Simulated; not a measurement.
# ZrBrN: the effect of functional

Crystal: ZrBrN.

```
CELL_PARAMETERS angstrom
3.61974 0.00000 0.00000
0.00000 4.11929 0.00000
0.00000 0.00000 9.02239
ATOMIC_POSITIONS crystal
Zr 0.50000 0.00000 0.90199
Zr 0.00000 0.50000 0.09801
Br 0.50000 0.50000 0.32986
Br 0.00000 0.00000 0.67014
N 0.50000 0.50000 0.96949
N 0.00000 0.00000 0.03051
```

The cell is a database's computed one.

Alike in all runs:

```yaml
Program: an electronic-structure code
Task: band structure
Potentials_or_basis: built-in PAW
Cutoff: "420 eV (not typed: the program's choice for these potentials)"
k_mesh: 7 × 7 × 3
Occupations: fermi-dirac, width 0.05 eV
Spin: no spin polarisation
```

One run gave: gap on the mesh 1.82 eV; pressure 0.9 GPa; largest force 0.05 eV/Å. Which functional did it use?
A. LDA
B. PBE
C. PBEsol

B.

| functional | gap on the mesh (eV) | pressure (GPa) | largest force (eV/Å) |
| --- | --- | --- | --- |
| LDA | 1.73 | -4.5 | 0.36 |
| PBE | 1.82 | 0.9 | 0.05 |
| PBEsol | 1.75 | -2.2 | 0.23 |

Caveats: the PAW data sets come from PBE, with cores solved anew for the run's functional, which leaves a small shift of forces and pressure (some runs); this functional lacks dispersion, which binds the layers, so the pressure and a relaxed spacing across them are unreliable (some runs).

Wall time of the runs with 6 atoms in the input: PBEsol band structure, 39 s; PBE band structure, 44 s; LDA band structure, 57 s. They ran on 2 threads of Intel Xeon at 2.5 GHz (Skylake/Cascade Lake). The times give a sense of scale, and aren't a controlled comparison. The hosts were shared with other jobs. The program was a development build.
